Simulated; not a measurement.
Input and command of a calculation (plane waves; scalar-relativistic PAW potentials unless the input names others):

```yaml
crystal:
  lattice:
    - [0.0, 2.9039517611, 2.9039517611]
    - [2.9039517611, 0.0, 2.9039517611]
    - [2.9039517611, 2.9039517611, 0.0]
  atoms:
    - { symbol: Sn, position: [0.0, 0.0, 0.0] }
    - { symbol: As, position: [0.5, 0.5, 0.5] }
basis:
  ecutwfc: 420
kpoints:
  mp_grid: { grid: [12, 12, 12] }
hamiltonian:
  xc: pbe
scf:
  occupations: { method: fermi_dirac, width: 0.15 }
  convergence: { dr2_threshold: 1.0e-16 }
  max_iter: 80
output:
  forces: true
  eigenvalues: true
  stress: true
```

```bash
dft run input.yaml --threads 1 --pin off --max-ram 2560MiB --backend cpu --events-out ev --progress --plain --runs-dir out
```

Abridged log:
```
Pseudopotentials: kind: paw
Pseudopotential: Sn, paw, valence charge 14, recommended cutoff 420 eV (normal)
Pseudopotential: As, paw, valence charge 15, recommended cutoff 420 eV (normal)
Functional definition: PBE
Crystal: 2 atoms, lattice volume = 48.978 Å³
Basis set: ecut = 420 eV, 941 PW (Γ), exchange–correlation on 60×60×60 points (8 copies of the dense FFT grid, shifted against one another)
Bands: 19, of which v1, the nominal top of the filled ones, is band 15 counted from 1 (14 counted from 0)
Symmetry: 48 space group operations
Space group: Fm-3m (ITA 225), of the structure as read, at distance tolerance 3.7e-5 Å
k-points: 72 of 1728
Initial density: superposition of atomic densities (neutral atoms: chi_scale 0, normalization atom), corrected by the library's trained network
Initial wavefunctions: pseudopotential atomic-orbital guess
Functional: x = pbe(κ = 0.804, μ = 0.21951497), c = pbe(β = 0.06672455)
SCF iter   1: F=—  HF=-10880.497969 eV  |F-HF|=—  |Δ(HF+E_count)|=         —  Δρ=1.18e-3  dr2=1.13e-3  ethr=1.77e-3  ⟨swp⟩=5.3  Hψ=6422  notcnv=0
SCF iter   2: F=—  HF=-10880.496916 eV  |F-HF|=—  |Δ(HF+E_count)|=   1.05e-3  Δρ=6.86e-4  dr2=4.33e-4  ethr=3.91e-6  ⟨swp⟩=2.5  Hψ=2704  notcnv=0
SCF iter   3: F=—  HF=-10880.496900 eV  |F-HF|=—  |Δ(HF+E_count)|=   1.52e-5  Δρ=2.85e-4  dr2=2.79e-5  ethr=1.49e-6  ⟨swp⟩=3.0  Hψ=2528  notcnv=0
SCF iter   4: F=—  HF=-10880.496872 eV  |F-HF|=—  |Δ(HF+E_count)|=   2.81e-5  Δρ=1.34e-4  dr2=7.10e-6  ethr=9.63e-8  ⟨swp⟩=2.0  Hψ=2354  notcnv=0
SCF iter   5: F=—  HF=-10880.496875 eV  |F-HF|=—  |Δ(HF+E_count)|=   2.93e-6  Δρ=4.96e-5  dr2=1.48e-6  ethr=2.45e-8  ⟨swp⟩=2.0  Hψ=2033  notcnv=0
SCF iter   6: F=—  HF=-10880.496875 eV  |F-HF|=—  |Δ(HF+E_count)|=   1.27e-7  Δρ=2.66e-5  dr2=3.61e-7  ethr=5.09e-9  ⟨swp⟩=2.0  Hψ=2419  notcnv=0
SCF iter   7: F=—  HF=-10880.496875 eV  |F-HF|=—  |Δ(HF+E_count)|=   1.56e-7  Δρ=5.91e-6  dr2=2.11e-8  ethr=1.24e-9  ⟨swp⟩=2.0  Hψ=2418  notcnv=0
SCF iter   8: F=—  HF=-10880.496875 eV  |F-HF|=—  |Δ(HF+E_count)|=  8.35e-10  Δρ=2.01e-6  dr2=1.98e-9  ethr=7.28e-11  ⟨swp⟩=2.0  Hψ=2418  notcnv=0
SCF iter   9: F=—  HF=-10880.496875 eV  |F-HF|=—  |Δ(HF+E_count)|=   1.53e-9  Δρ=1.97e-7  dr2=1.79e-11  ethr=6.82e-12  ⟨swp⟩=2.0  Hψ=2423  notcnv=0
SCF iter  10: F=—  HF=-10880.496875 eV  |F-HF|=—  |Δ(HF+E_count)|=  1.46e-11  Δρ=2.27e-8  dr2=1.70e-13  ethr=6.17e-14 (applied; sched 1.00e-12)  ⟨swp⟩=2.0  Hψ=2443  notcnv=0
SCF iter  11: F=—  HF=-10880.496875 eV  |F-HF|=—  |Δ(HF+E_count)|=  5.46e-12  Δρ=4.12e-9  dr2=5.71e-15  ethr=5.86e-16 (applied; sched 1.00e-12)  ⟨swp⟩=3.0  Hψ=2502  notcnv=0
SCF iter  12: F=-10880.496875 eV  HF=-10880.496875 eV  |F-HF|=1.82e-12  |Δ(HF+E_count)|=  1.82e-12  Δρ=4.96e-10  dr2=7.28e-17  ethr=1.00e-12  ⟨swp⟩=1.7  Hψ=4047  notcnv=0
SCF 1 converged in 12 iterations: F = -10880.496875 eV  dr2 = 7.28e-17
SCF converged after 12 iterations
Free energy (F): -10880.496875 eV
Harris-Foulkes:  -10880.496875 eV  (|F-HF|=1.82e-12)
Internal energy: -10880.445663 eV  (E = F + TS)
E sigma→0 (E₀):  -10880.471269 eV
Entropy (-TS):   -0.051212 eV (-25.606 meV/atom)
Fermi energy:    10.385061 eV
--- Forces (eV/Å), atoms counted from 1 ---
  atom   1  Sn     0.00000000     0.00000000     0.00000000
  atom   2  As     0.00000000     0.00000000     0.00000000
--- Stress (GPa, compression-positive) ---
       -0.000606       0.000000       0.000000
        0.000000      -0.000606       0.000000
        0.000000       0.000000      -0.000606
  P = ⅓ Tr σ = -0.0006 GPa (-0.006 kbar)
```

One setting here is needlessly strict: a threshold far tighter than needed (scf.convergence.dr2_threshold: not typed → 1e-16). It leaves the result as it was and can only cost iterations: the run converged in 12 SCF iterations with an energy at zero smearing within 0.01 meV/atom of the reference's, pressure 0.00 GPa, largest force 0.000 eV/Å, no gap on the mesh. A reference run on usual settings, whose relaxation ended at this geometry, converged, and the end of its own relaxation has pressure 0.00 GPa, largest force 0.000 eV/Å, no gap on the mesh.

It took 8.5 s on 1 thread of Arm Neoverse N1, on a shared host, peak memory 0.41 GiB.